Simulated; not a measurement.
Input and command of a calculation (plane waves; scalar-relativistic PAW potentials unless the input names others):

```yaml
crystal:
  lattice:
    - [5.3057653136, 0.0, 0.0]
    - [0.0, 5.3057653136, 0.0]
    - [0.0, 0.0, 5.3057653136]
  atoms:
    - { symbol: K, position: [0.0, 0.0, 0.0] }
    - { symbol: Ca, position: [0.5, 0.5, 0.5] }
    - { symbol: Cl, position: [0.034983743, 0.534983743, 0.5] }
    - { symbol: Cl, position: [0.534983743, 0.034983743, 0.5] }
    - { symbol: Cl, position: [0.534983743, 0.534983743, 0.0] }
basis:
  ecutwfc: 420
kpoints:
  mp_grid: { grid: [4, 4, 4] }
hamiltonian:
  xc: pbesol
scf:
  occupations: { method: gaussian, width: 0.05 }
  mixing: { algorithm: broyden, beta: 1.0, ndim: 1, preconditioner: none }
  max_iter: 50
output:
  forces: true
  eigenvalues: true
  stress: true
```

```bash
dft run input.yaml --threads 1 --pin off --max-ram 2560MiB --backend cpu --events-out ev --progress --plain --runs-dir out
```

Abridged log:
```
Pseudopotentials: kind: paw
Pseudopotential: K, paw, valence charge 9, recommended cutoff 420 eV (normal)
Pseudopotential: Ca, paw, valence charge 10, recommended cutoff 420 eV (normal)
Pseudopotential: Cl, paw, valence charge 7, recommended cutoff 420 eV (normal)
Functional definition: PBEsol
Crystal: 5 atoms, lattice volume = 149.363 Å³
Basis set: ecut = 420 eV, 2945 PW (Γ), exchange–correlation on 72×72×72 points (8 copies of the dense FFT grid, shifted against one another)
Bands: 25, of which v1, the nominal top of the filled ones, is band 20 counted from 1 (19 counted from 0)
Symmetry: 4 space group operations
Space group: Amm2 (ITA 38), of the structure as read, at distance tolerance 5.3e-5 Å
k-points: 21 of 64 (time reversal used)
Initial density: superposition of atomic densities (neutral atoms: chi_scale 0, normalization atom), corrected by the library's trained network
Initial wavefunctions: pseudopotential atomic-orbital guess
Functional: x = pbesol(κ = 0.804, μ = 0.12345679), c = pbesol(β = 0.046)
SCF iter   1: F=—  HF=-6503.027722 eV  |F-HF|=—  |Δ(HF+E_count)|=         —  Δρ=3.15e-3  dr2=1.92e-2  ethr=1.77e-3  ⟨swp⟩=8.8  Hψ=3043  notcnv=0
SCF iter   2: F=—  HF=-6503.028648 eV  |F-HF|=—  |Δ(HF+E_count)|=   9.26e-4  Δρ=2.96e-3  dr2=1.78e-2  ethr=4.80e-5  ⟨swp⟩=2.0  Hψ=1093  notcnv=0  defer=21  κ⁻¹=1.0e0(r=1)
SCF iter   3: F=—  HF=-6503.022403 eV  |F-HF|=—  |Δ(HF+E_count)|=   6.24e-3  Δρ=4.64e-4  dr2=4.66e-4  ethr=4.45e-5  ⟨swp⟩=2.0  Hψ=831  notcnv=0  κ⁻¹=1.0e0(r=1)
automatic band count: iteration 3 solves 24 bands in place of 25: the levels show a gap, and the empty bands left out lie too high to hold charge; the band table lists the bands solved (type scf.n_extra_bands for more)
SCF iter   4: F=—  HF=-6503.022274 eV  |F-HF|=—  |Δ(HF+E_count)|=   1.29e-4  Δρ=2.48e-4  dr2=1.09e-4  ethr=1.17e-6  ⟨swp⟩=2.0  Hψ=1003  notcnv=0  κ⁻¹=1.0e0(r=1)
SCF iter   5: F=—  HF=-6503.022230 eV  |F-HF|=—  |Δ(HF+E_count)|=   4.40e-5  Δρ=1.04e-4  dr2=2.14e-5  ethr=2.72e-7  ⟨swp⟩=2.0  Hψ=911  notcnv=0  κ⁻¹=1.0e0(r=1)
SCF iter   6: F=—  HF=-6503.022234 eV  |F-HF|=—  |Δ(HF+E_count)|=   3.87e-6  Δρ=1.00e-4  dr2=2.27e-5  ethr=5.34e-8  ⟨swp⟩=2.0  Hψ=882  notcnv=0  κ⁻¹=1.0e0(r=1)
SCF iter   7: F=—  HF=-6503.022227 eV  |F-HF|=—  |Δ(HF+E_count)|=   7.04e-6  Δρ=3.66e-5  dr2=2.61e-6  ethr=5.34e-8  ⟨swp⟩=2.0  Hψ=882  notcnv=0  κ⁻¹=1.0e0(r=1)
SCF iter   8: F=—  HF=-6503.022227 eV  |F-HF|=—  |Δ(HF+E_count)|=   4.48e-7  Δρ=2.65e-5  dr2=1.87e-6  ethr=6.53e-9  ⟨swp⟩=2.0  Hψ=924  notcnv=0  κ⁻¹=1.0e0(r=1)
SCF iter   9: F=—  HF=-6503.022226 eV  |F-HF|=—  |Δ(HF+E_count)|=   4.55e-7  Δρ=1.64e-5  dr2=7.14e-7  ethr=4.69e-9  ⟨swp⟩=2.0  Hψ=882  notcnv=0  κ⁻¹=1.0e0(r=1)
SCF iter  10: F=—  HF=-6503.022226 eV  |F-HF|=—  |Δ(HF+E_count)|=   1.07e-7  Δρ=1.33e-5  dr2=3.71e-7  ethr=1.79e-9  ⟨swp⟩=2.0  Hψ=924  notcnv=0  κ⁻¹=1.0e0(r=1)
SCF iter  11: F=—  HF=-6503.022226 eV  |F-HF|=—  |Δ(HF+E_count)|=   7.91e-8  Δρ=8.03e-6  dr2=2.02e-7  ethr=9.27e-10  ⟨swp⟩=2.0  Hψ=924  notcnv=0  κ⁻¹=1.0e0(r=1)
SCF iter  12: F=—  HF=-6503.022226 eV  |F-HF|=—  |Δ(HF+E_count)|=   1.08e-8  Δρ=7.41e-6  dr2=1.71e-7  ethr=5.05e-10  ⟨swp⟩=2.0  Hψ=882  notcnv=0  κ⁻¹=1.0e0(r=1)
SCF iter  13: F=-6503.022226 eV  HF=-6503.022226 eV  |F-HF|=4.38e-8  |Δ(HF+E_count)|=   4.01e-8  Δρ=4.80e-6  dr2=5.02e-8  ethr=2.50e-10  ⟨swp⟩=3.0  Hψ=2018  notcnv=0
SCF 1 converged in 13 iterations: F = -6503.022226 eV  dr2 = 5.02e-8
SCF converged after 13 iterations
Stability not checked: this state was not tested for a lower state beside it, because the mixer in use, unlike msr1, does not test its closes by its own steps (another_mixer; see scf.mixing.algorithm and scf.lower_state_search)
Free energy (F): -6503.022226 eV
Harris-Foulkes:  -6503.022226 eV  (|F-HF|=4.38e-8)
Internal energy: -6503.022226 eV  (E = F + TS)
E sigma→0 (E₀):  -6503.022226 eV
Fermi energy:    3.790479 eV
--- Forces (eV/Å), atoms counted from 1 ---
  atom   1  K     -0.06043040    -0.06043040     0.00000000
  atom   2  Ca     1.00913283     1.00913283     0.00000000
  atom   3  Cl    -1.06266910     0.07691623     0.00000000
  atom   4  Cl     0.07691623    -1.06266910     0.00000000
  atom   5  Cl     0.03704566     0.03704566     0.00000000
--- Stress (GPa, compression-positive) ---
        1.197869      -0.308640       0.000000
       -0.308640       1.197869       0.000000
        0.000000       0.000000      -0.168060
  P = ⅓ Tr σ = 0.7426 GPa (7.426 kbar)
```

One setting here is unusual or wrong in general: mixing far too strong (scf.mixing: not typed → {"algorithm": "broyden", "beta": 1.0, "ndim": 1, "preconditioner": "none"}). For this cell it did little harm to the result: the run converged in 13 SCF iterations (reference: 6) with an energy at zero smearing within 0.01 meV/atom of the reference's, pressure 0.74 GPa, largest force 1.427 eV/Å, gap on the mesh 4.74 eV. A reference run from the same start on usual settings converged with pressure 0.74 GPa, largest force 1.427 eV/Å, gap on the mesh 4.74 eV.

Time: 34 s on 1 thread of Intel(R) Xeon(R) Processor @ 2.50GHz (Skylake/Cascade Lake) (shared host), peak memory 0.36 GiB.